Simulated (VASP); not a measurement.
# Ga2S3 (Cc) in VASP: notebook, part 2 of 2

VASP 6.6.1. The steps go on from the part before.

**3. Relaxation of cell and atoms, PBE**

This run uses another cell than the first one, of 21.34 Å³/atom, 1.003 times its volume.

File INCAR:

```
SYSTEM = Ga2S3
ALGO     = Normal         ! electronic algorithm
EDIFF    = 1E-6           ! SCF threshold, eV
EDIFFG   = -0.01          ! ionic threshold
ENCUT    = 300            ! plane-wave cutoff, eV
GGA      = PE             ! functional
IBRION   = 2              ! ionic algorithm
ISIF     = 3              ! what is computed and relaxed
ISMEAR   = 0              ! smearing method
LASPH    = .TRUE.         ! aspherical terms in the spheres
LCHARG   = .FALSE.        ! write CHGCAR
LREAL    = .FALSE.        ! projectors in reciprocal space
LWAVE    = .FALSE.        ! write WAVECAR
NELM     = 80             ! most SCF steps
NSW      = 90             ! ionic steps
PREC     = Accurate       ! precision mode
SIGMA    = 0.03           ! smearing width, eV
```

File KPOINTS:

```
k-points
0
G
  3 3 3
  0 0 0
```

File POSCAR:

```
Ga2S3
1.0
    5.5535000000     -3.1975000000      0.0000000000
    5.5535000000      3.1975000000      0.0000000000
   -3.6339226554      0.0000000000      6.0074160114
Ga S
4 6
Direct
    0.6397900000      0.4444700000      0.1251200000
    0.4444700000      0.6397900000      0.6251200000
    0.2682000000      0.1323200000      0.1155900000
    0.1323200000      0.2682000000      0.6155900000
    0.9089000000      0.0811000000      0.9838000000
    0.0811000000      0.9089000000      0.4838000000
    0.4303000000      0.2453000000      0.4999000000
    0.2453000000      0.4303000000      0.9999000000
    0.5901000000      0.7581000000      0.0084000000
    0.7581000000      0.5901000000      0.5084000000
```

Potentials or basis: VASP PAW PBE potentials, release 64 (Ga, S).

Launch:

```sh
> cat potpaw_PBE.64/Ga/POTCAR potpaw_PBE.64/S/POTCAR > POTCAR
> mpirun -np 4 vasp_std > vasp.out
```

OUTCAR:

```text
SYSTEM = Ga2S3
   EDIFF = 1E-6
   EDIFFG = -0.01
   ENCUT = 300
   GGA = PE
   IBRION = 2
   ISIF = 3
   ISMEAR = 0
   LASPH = .TRUE.
   LREAL = .FALSE.
   NELM = 80
   NSW = 90
   PREC = Accurate

 ion  position               nearest neighbor table
   1  0.640  0.444  0.125-   5 2.19  10 2.31   8 2.31   9 2.33
   2  0.444  0.640  0.625-   6 2.19   9 2.31   7 2.31  10 2.33
   3  0.268  0.132  0.116-   5 2.20   8 2.31   7 2.32   9 2.32
   4  0.132  0.268  0.616-   6 2.20   7 2.31   8 2.32  10 2.32
   5  0.909  0.081  0.984-   1 2.19   3 2.20
   6  0.081  0.909  0.484-   2 2.19   4 2.20
   7  0.430  0.245  0.500-   4 2.31   2 2.31   3 2.32
   8  0.245  0.430  1.000-   3 2.31   1 2.31   4 2.32
   9  0.590  0.758  0.008-   2 2.31   3 2.32   1 2.33
  10  0.758  0.590  0.508-   1 2.31   4 2.32   2 2.33

  LATTYP: Found a base centered monoclinic cell.
 ALAT       =    11.1070000000
 B/A-ratio  =     0.5757630323
[... 317 lines left out ...]

[... ionic steps 4 to 24 ...]

--------------------------------------- Ionic step       25  -------------------------------------------

 number of electron      48.0000003 magnetization

------------------------ aborting loop because EDIFF is reached ----------------------------------------
[... 83 lines left out ...]
--------------------------------------- Ionic step       27  -------------------------------------------

 number of electron      48.0000003 magnetization

 Free energy of the ion-electron system (eV)
  ---------------------------------------------------
  ext. energy  EPLUGINS =         0.00000000
  ---------------------------------------------------
  free energy    TOTEN  =       -42.98430090 eV

  energy without entropy =      -42.98430090  energy(sigma->0) =      -42.98430090

 E-fermi :   2.1928     XC(G=0):  -8.8074

 val. band max:        2.0091423024   @ k =   0.0000   0.0000   0.0000
 cond. band min:       3.6682038570   @ k =   0.0000   0.0000   0.0000
 fundamental gap:      1.6590615546
 Fermi energy:         2.1928157144

 k-point     1 :       0.0000    0.0000    0.0000
  band No.  band energies     occupation
      1     -11.7569      2.00000
      2     -10.4190      2.00000
      3     -10.2792      2.00000
      4     -10.2760      2.00000
      5      -9.6116      2.00000
      6      -9.5342      2.00000
[... 376 lines left out ...]
  FREE ENERGIE OF THE ION-ELECTRON SYSTEM (eV)
  ---------------------------------------------------
  free  energy   TOTEN  =       -42.9843008953 eV

  energy  without entropy=      -42.9843008953  energy(sigma->0) =      -42.98430090

 reached required accuracy - stopping structural energy minimisation
```

OSZICAR:

```text
N       E                     dE             d eps       ncg     rms          rms(c)
DAV:   1     0.177828968749E+03    0.17783E+03   -0.14018E+04   640   0.805E+02
DAV:   2    -0.301872515308E+02   -0.20802E+03   -0.20043E+03   856   0.176E+02
DAV:   3    -0.444755793523E+02   -0.14288E+02   -0.14183E+02   800   0.517E+01
[... 209 lines left out ...]
DAV:   1    -0.429843196944E+02   -0.44336E-04   -0.75224E-03   640   0.352E-01    0.649E-02
DAV:   2    -0.429843138573E+02    0.58371E-05   -0.48984E-04   800   0.979E-02    0.343E-02
DAV:   3    -0.429843066916E+02    0.71657E-05   -0.18115E-05   808   0.181E-02    0.220E-02
DAV:   4    -0.429843017806E+02    0.49110E-05   -0.63396E-06   800   0.106E-02    0.817E-03
DAV:   5    -0.429843008953E+02    0.88534E-06   -0.78122E-07   472   0.410E-03
  27 F= -.42984301E+02 E0= -.42984301E+02  d E =-.252752E-04
```

It took 4.3 min on 4 MPI ranks of Intel Xeon Platinum 8259CL at 2.50GHz (Skylake/Cascade Lake), shared host; peak memory 0.15 GiB.

Results:

```
Free energy                            : -42.9843 eV
Relaxed volume                         : 22.80 Å³/atom
Relaxed cell                           : a = 6.576 Å, b = 6.576 Å, c = 7.135 Å, α = 116.62°, β = 116.62°, γ = 59.64°
Space group after relaxing (to 0.05 Å) : Cc (No. 9)
Energy gained by relaxing              : 17.6 meV/atom
Ionic steps                            : 27
Pressure after relaxing                : 0.0 GPa
Largest force after relaxing           : 0.006 eV/Å
Band gap on the k mesh                 : 1.66 eV, direct
```

Forces on the atoms (eV/Å):
```
Ga  -0.001 -0.002 -0.003
Ga  -0.001  0.002 -0.003
Ga   0.002  0.003  0.000
Ga   0.002 -0.003  0.000
S   -0.001  0.002  0.001
S   -0.001 -0.002  0.001
S   -0.002  0.001  0.001
S   -0.002 -0.001  0.001
S    0.001  0.005  0.002
S    0.001 -0.005  0.002
```

Step by step:
```tsv
step	energy change (eV)	largest force (eV/Å)	pressure (GPa)	volume (Å³)
1	0.0000	0.5517	4.62	213.35
2	-0.0655	0.7474	-2.76	232.91
3	-0.1616	0.2310	0.13	224.00
4	-0.1667	0.0778	0.04	224.89
5	-0.1667	0.0817	0.03	224.96
6	-0.1688	0.0740	0.04	225.30
7	-0.1714	0.0887	0.08	226.32
8	-0.1729	0.0634	0.02	226.81
9	-0.1738	0.0382	-0.07	227.57
10	-0.1741	0.0305	0.01	227.48
11	-0.1742	0.0351	0.05	227.43
12	-0.1745	0.0295	0.02	227.60
13	-0.1747	0.0274	-0.04	227.86
14	-0.1750	0.0233	-0.03	227.88
15	-0.1752	0.0328	0.00	227.93
16	-0.1755	0.0165	0.00	227.94
17	-0.1755	0.0208	0.00	227.94
18	-0.1756	0.0202	0.00	227.93
19	-0.1757	0.0223	0.01	227.89
20	-0.1758	0.0157	0.01	227.91
21	-0.1759	0.0179	0.00	227.94
22	-0.1759	0.0169	0.00	227.93
23	-0.1759	0.0115	0.00	227.94
24	-0.1760	0.0152	-0.01	227.95
25	-0.1760	0.0122	0.01	227.92
26	-0.1760	0.0126	0.03	227.90
27	-0.1760	0.0058	-0.01	228.03
```

Final structure:
```yaml
crystal:
  lattice:
    - [5.70559, -3.27032, 0.02272]
    - [5.70559, 3.27032, 0.02272]
    - [-3.70879, 0.00000, 6.09566]
  atoms:
    - { symbol: Ga, position: [0.63871, 0.44378, 0.12611] }
    - { symbol: Ga, position: [0.44378, 0.63871, 0.62611] }
    - { symbol: Ga, position: [0.26633, 0.13475, 0.11603] }
    - { symbol: Ga, position: [0.13475, 0.26633, 0.61603] }
    - { symbol: S, position: [0.90848, 0.08728, 0.97991] }
    - { symbol: S, position: [0.08728, 0.90848, 0.47991] }
    - { symbol: S, position: [0.42772, 0.24833, 0.50051] }
    - { symbol: S, position: [0.24833, 0.42772, 0.00051] }
    - { symbol: S, position: [0.58504, 0.75816, 0.01025] }
    - { symbol: S, position: [0.75816, 0.58504, 0.51024] }
```

Levels at points of the mesh, in eV from the valence-band top:
```
           k point  band 22  band 23  band 24  band 25  band 26  band 27
(0.00, 0.00, 0.00)    -0.73    -0.53     0.00     1.66     2.28     2.96
```

Caveat: the cutoff is under 1.25 times the usual one of these potentials, so pressure, stress and relaxed cells hold a basis-set (Pulay) error. PBE usually gives volumes a little too large and moduli too small.

**4. Relaxation of cell and atoms, PBE**

This run uses another cell than the first one, of 22.80 Å³/atom, 1.072 times its volume.

INCAR: that of step 3 with these lines changed.

```diff
@@ -2,4 +2,4 @@
 ALGO     = Normal         ! electronic algorithm
-EDIFF    = 1E-6           ! SCF threshold, eV
-EDIFFG   = -0.01          ! ionic threshold
+EDIFF    = 1E-7           ! SCF threshold, eV
+EDIFFG   = -0.005         ! ionic threshold
 ENCUT    = 300            ! plane-wave cutoff, eV
```

KPOINTS is that of step 3.

File POSCAR:

```
Ga2S3                                   
1.0
    5.7055872830     -3.2703239051      0.0227206581
    5.7055872830      3.2703239051      0.0227206581
   -3.7087912235      0.0000000000      6.0956551933
  Ga              S             
     4     6
Direct
     0.6387123067765211    0.4437776439404826    0.1261139251052312
     0.4437776439404826    0.6387123067765211    0.6261139251052312
     0.2663260926488204    0.1347536529069377    0.1160330219316097
     0.1347536529069377    0.2663260926488204    0.6160330219316097
     0.9084800676770034    0.0872815972935505    0.9799064918127035
     0.0872815972935505    0.9084800676770034    0.4799064918127038
     0.4277150785378446    0.2483314685745004    0.5005115455034841
     0.2483314685745004    0.4277150785378446    0.0005115455034842
     0.5850385711760580    0.7581635204682853    0.0102450156469720
     0.7581635204682853    0.5850385711760580    0.5102450156469718
```

Potentials or basis: VASP PAW PBE potentials, release 64 (Ga, S).

Launch:

```sh
> cat potpaw_PBE.64/Ga/POTCAR potpaw_PBE.64/S/POTCAR > POTCAR
> mpirun -np 4 vasp_std > vasp.out
```

OUTCAR:

```text
SYSTEM = Ga2S3
   EDIFF = 1E-7
   EDIFFG = -0.005
   ENCUT = 300
   GGA = PE
   IBRION = 2
   ISIF = 3
   ISMEAR = 0
   LASPH = .TRUE.
   LREAL = .FALSE.
   NELM = 80
   NSW = 90
   PREC = Accurate

 ion  position               nearest neighbor table
   1  0.639  0.444  0.126-   5 2.23  10 2.35   8 2.35   9 2.37
   2  0.444  0.639  0.626-   6 2.23   9 2.35   7 2.35  10 2.37
   3  0.266  0.135  0.116-   5 2.24   8 2.35   7 2.36   9 2.36
   4  0.135  0.266  0.616-   6 2.24   7 2.35   8 2.36  10 2.36
   5  0.908  0.087  0.980-   1 2.23   3 2.24
   6  0.087  0.908  0.480-   2 2.23   4 2.24
   7  0.428  0.248  0.501-   4 2.35   2 2.35   3 2.36
   8  0.248  0.428  0.001-   3 2.35   1 2.35   4 2.36
   9  0.585  0.758  0.010-   2 2.35   3 2.36   1 2.37
  10  0.758  0.585  0.510-   1 2.35   4 2.36   2 2.37

  LATTYP: Found a base centered monoclinic cell.
 ALAT       =    11.4112650433
 B/A-ratio  =     0.5731746468
 C/A-ratio  =     0.6252834055
 COS(beta)  =    -0.5163764822

  Lattice vectors:

 A1 = (   5.7055872830,  -3.2703239051,   0.0227206581)
 A2 = (   5.7055872830,   3.2703239051,   0.0227206581)
 A3 = (  -3.7087912235,   0.0000000000,   6.0956551933)

Analysis of symmetry for initial positions (statically):
=====================================================================
 Subroutine PRICEL returns:
 Original cell was already a primitive cell.

 Routine SETGRP: Setting up the symmetry group for a
 base centered monoclinic supercell.

 Subroutine GETGRP returns: Found  2 space group operations
 (whereof  1 operations were pure point group operations)
 out of a pool of  4 trial point group operations.

The static configuration has the point symmetry C_1 .
 The point group associated with its full space group is C_1h.

Analysis of symmetry for dynamics (positions and initial velocities):
=====================================================================
 Subroutine PRICEL returns:
 Original cell was already a primitive cell.

 Routine SETGRP: Setting up the symmetry group for a
 base centered monoclinic supercell.

 Subroutine GETGRP returns: Found  2 space group operations
 (whereof  1 operations were pure point group operations)
 out of a pool of  4 trial point group operations.

The dynamic configuration has the point symmetry C_1 .
 The point group associated with its full space group is C_1h.

 Subroutine INISYM returns: Found  2 space group operations
 (whereof  1 operations are pure point group operations),
 and found     1 'primitive' translations

----------------------------------------------------------------------------------------

                                     Primitive cell

  volume of cell :     228.0303

  direct lattice vectors                    reciprocal lattice vectors
     5.705587283 -3.270323905  0.022720658     0.087421585 -0.152890054  0.053190084
     5.705587283  3.270323905  0.022720658     0.087421585  0.152890054  0.053190084
    -3.708791224  0.000000000  6.095655193    -0.000651702  0.000000000  0.163654758

  length of vectors
     6.576417027  6.576417027  7.135274667     0.183975779  0.183975779  0.163656055

  position of ions in fractional coordinates (direct lattice)
[... 55 lines left out ...]
 -0.333333  0.333333  0.000000      2.000000
  0.000000  0.000000  0.333333      2.000000
  0.333333 -0.000000  0.333333      4.000000
 -0.333333  0.000000  0.333333      4.000000
  0.333333  0.333333  0.333333      2.000000
 -0.333333  0.333333  0.333333      4.000000
 -0.333333 -0.333333  0.333333      2.000000
   k-points           NKPTS =     10   k-points in BZ     NKDIM =     10   number of bands    NBANDS=     32
   number of dos      NEDOS =    301   number of ions     NIONS =     10
   total plane-waves  NPLWV =  64000
   dimension x,y,z NGX =    40 NGY =   40 NGZ =   40
   dimension x,y,z NGXF=    80 NGYF=   80 NGZF=   80
   ions per type =               4   6
   NGX,Y,Z   is equivalent  to a cutoff of  10.11, 10.11,  9.32 a.u.
   NGXF,Y,Z  is equivalent  to a cutoff of  20.22, 20.22, 18.64 a.u.
 SYSTEM =  Ga2S3
   PREC   = accura    normal or accurate (medium, high low for compatibility)
   ISTART =      0    job   : 0-new  1-cont  2-samecut
   ICHARG =      2    charge: 1-file 2-atom 10-const
   ISPIN  =      1    spin polarized calculation?
   LNONCOLLINEAR =      F non collinear calculations
   LSORBIT =      F    spin-orbit coupling
   LASPH  =      T    aspherical Exc in radial PAW
   ENCUT  =  300.0 eV  22.05 Ry    4.70 a.u.   9.29  9.29 10.08*2*pi/ulx,y,z
   NELM   =     80;   NELMIN=  2; NELMDL= -5     # of ELM steps
   EDIFF  = 0.1E-06   stopping-criterion for ELM
   LREAL  =      F    real-space projection
   EDIFFG = -.5E-02   stopping-criterion for IOM
   NSW    =     90    number of steps for IOM
   IBRION =      2    ionic relax: 0-MD 1-quasi-New 2-CG
   NFREE  =      1    steps in history (QN), initial steepest desc. (CG)
   ISIF   =      3    stress and relaxation
   ISYM   =      2    0-nonsym 1-usesym 2-fastsym
   POTIM  = 0.5000    time-step for ionic-motion
   TEBEG  =    0.0;   TEEND  =   0.0 temperature during run
   PSTRESS=    0.0 pullay stress
   NELECT =      48.0000    total number of electrons
   NUPDOWN=      -1.0000    fix difference up-down
   EMIN   =  10.00;   EMAX   =-10.00  energy-range for DOS
   EFERMI =   0.00;   METHOD = LEGACY
   ISMEAR =     0;   SIGMA  =   0.03  broadening in eV -4-tet -1-fermi 0-gaus
   EFERMI_NEDOS =   21; number of points for ismear=-14 and -15
   IALGO  =     38    algorithm
   IMIX   =      4    mixing-type and parameters
     AMIX     =   0.40;   BMIX     =  1.00
     AMIX_MAG =   1.60;   BMIX_MAG =  1.00
  volume/ion in A,a.u.               =      22.80       153.88
  Fermi-wavevector in a.u.,A,eV,Ry     =   0.973848  1.840305 12.903487  0.948380
  Thomas-Fermi vector in A             =   2.104260
   LORBIT       =      0    0 simple, 1 ext, 2 COOP (PROOUT), +10 PAW based schemes
   GGA     = PE    functional components
   LHFCALC =     F    Hartree Fock is set to
   AEXX    =    0.0000 exact exchange contribution
   IVDW    =     0    specifies the selected vdW correction
   LEPSILON=     F    determine dielectric tensor
   LRPA    =     F    only Hartree local field effects (RPA)
 conjugate gradient relaxation of ions
 non-spin polarized calculation
 Gauss-broadening in eV      SIGMA  =   0.03
  energy-cutoff  :      300.00
  volume of cell :      228.03
 maximum number of plane-waves:      2700
 NGX is ok and might be reduce to    40
   NGX = 19   NGY = 19   NGZ = 21

--------------------------------------- Ionic step        1  -------------------------------------------

 number of electron      47.9999996 magnetization

 Free energy of the ion-electron system (eV)
  ---------------------------------------------------
  ext. energy  EPLUGINS =         0.00000000
  ---------------------------------------------------
  free energy    TOTEN  =       -43.00821564 eV

  energy without entropy =      -43.00821564  energy(sigma->0) =      -43.00821564

------------------------ aborting loop because EDIFF is reached ----------------------------------------

  FORCE on cell =-STRESS in cart. coord.  units (eV):
  Direction    XX          YY          ZZ          XY          YZ          ZX
  --------------------------------------------------------------------------------------
  -------------------------------------------------------------------------------------
  Total        0.1572736      0.1692756      0.1101130      0.0000000      0.0000000      0.0337083
  in kB        1.1050295      1.1893578      0.7736718      0.0000000      0.0000000      0.2368397
  external PRESSURE =       1.0226863 kB  Pullay stress =       0.0000000 kB
[... 113 lines left out ...]
  FREE ENERGIE OF THE ION-ELECTRON SYSTEM (eV)
  ---------------------------------------------------
  free  energy   TOTEN  =       -43.0083364795 eV

  energy  without entropy=      -43.0083364795  energy(sigma->0) =      -43.00833648

[... ionic steps 4 to 9 ...]

--------------------------------------- Ionic step       10  -------------------------------------------

 number of electron      47.9999996 magnetization

------------------------ aborting loop because EDIFF is reached ----------------------------------------
[... 83 lines left out ...]
--------------------------------------- Ionic step       12  -------------------------------------------

 number of electron      47.9999996 magnetization

 Free energy of the ion-electron system (eV)
  ---------------------------------------------------
  ext. energy  EPLUGINS =         0.00000000
  ---------------------------------------------------
  free energy    TOTEN  =       -43.00858102 eV

  energy without entropy =      -43.00858102  energy(sigma->0) =      -43.00858102

 E-fermi :   2.1586     XC(G=0):  -8.7888

 val. band max:        1.9773746649   @ k =   0.0000   0.0000   0.0000
 cond. band min:       3.6302979829   @ k =   0.0000   0.0000   0.0000
 fundamental gap:      1.6529233181
 Fermi energy:         2.1585550834

 k-point     1 :       0.0000    0.0000    0.0000
  band No.  band energies     occupation
      1     -11.7749      2.00000
      2     -10.4417      2.00000
      3     -10.3061      2.00000
      4     -10.3003      2.00000
      5      -9.6382      2.00000
      6      -9.5617      2.00000
[... 376 lines left out ...]
  FREE ENERGIE OF THE ION-ELECTRON SYSTEM (eV)
  ---------------------------------------------------
  free  energy   TOTEN  =       -43.0085810174 eV

  energy  without entropy=      -43.0085810174  energy(sigma->0) =      -43.00858102

 reached required accuracy - stopping structural energy minimisation
```

It took 2.7 min on 4 MPI ranks of Intel Xeon Platinum 8259CL at 2.50GHz (Skylake/Cascade Lake), shared host; peak memory 0.15 GiB.

Results:

* Free energy: -43.0086 eV
* Relaxed volume: 22.88 Å³/atom
* Relaxed cell: a = 6.586 Å, b = 6.586 Å, c = 7.135 Å, α = 116.58°, β = 116.58°, γ = 59.66°
* Space group after relaxing (to 0.05 Å): Cc (No. 9)
* Energy gained by relaxing: 0.0 meV/atom
* Ionic steps: 12
* Pressure after relaxing: 0.0 GPa
* Largest force after relaxing: 0.005 eV/Å
* Band gap on the k mesh: 1.65 eV, direct

Forces in eV/Å, atoms in the order of the input:
```
Ga  -0.001 -0.002  0.003
Ga  -0.001  0.002  0.003
Ga   0.000  0.004  0.002
Ga   0.000 -0.004  0.002
S    0.003  0.001 -0.004
S    0.003 -0.001 -0.004
S   -0.001  0.000 -0.001
S   -0.001  0.000 -0.001
S   -0.001 -0.001  0.000
S   -0.001  0.001  0.000
```

Step by step:
```csv
step,energy change (eV),largest force (eV/Å),pressure (GPa),volume (Å³)
1,0.0000,0.0059,0.10,228.03
2,-0.0001,0.0252,-0.04,228.51
3,-0.0001,0.0195,-0.01,228.38
4,-0.0002,0.0134,0.00,228.45
5,-0.0002,0.0139,0.00,228.55
6,-0.0002,0.0338,0.01,228.74
7,-0.0003,0.0193,0.01,228.61
8,-0.0003,0.0140,0.00,228.66
9,-0.0003,0.0082,-0.01,228.81
10,-0.0004,0.0052,0.00,228.81
11,-0.0004,0.0054,0.01,228.81
12,-0.0004,0.0046,0.00,228.85
```

Final structure:
```
CELL_PARAMETERS angstrom
5.71345 -3.27598 0.02726
5.71345 3.27598 0.02726
-3.70905 0.00000 6.09563
ATOMIC_POSITIONS crystal
Ga 0.63863 0.44377 0.12593
Ga 0.44377 0.63863 0.62593
Ga 0.26615 0.13494 0.11602
Ga 0.13494 0.26615 0.61602
S 0.90860 0.08809 0.98032
S 0.08809 0.90860 0.48032
S 0.42702 0.24904 0.50042
S 0.24904 0.42702 0.00042
S 0.58399 0.75834 0.01012
S 0.75834 0.58399 0.51012
```

Caveat: the cutoff is under 1.25 times the usual one of these potentials, so pressure, stress and relaxed cells hold a basis-set (Pulay) error.
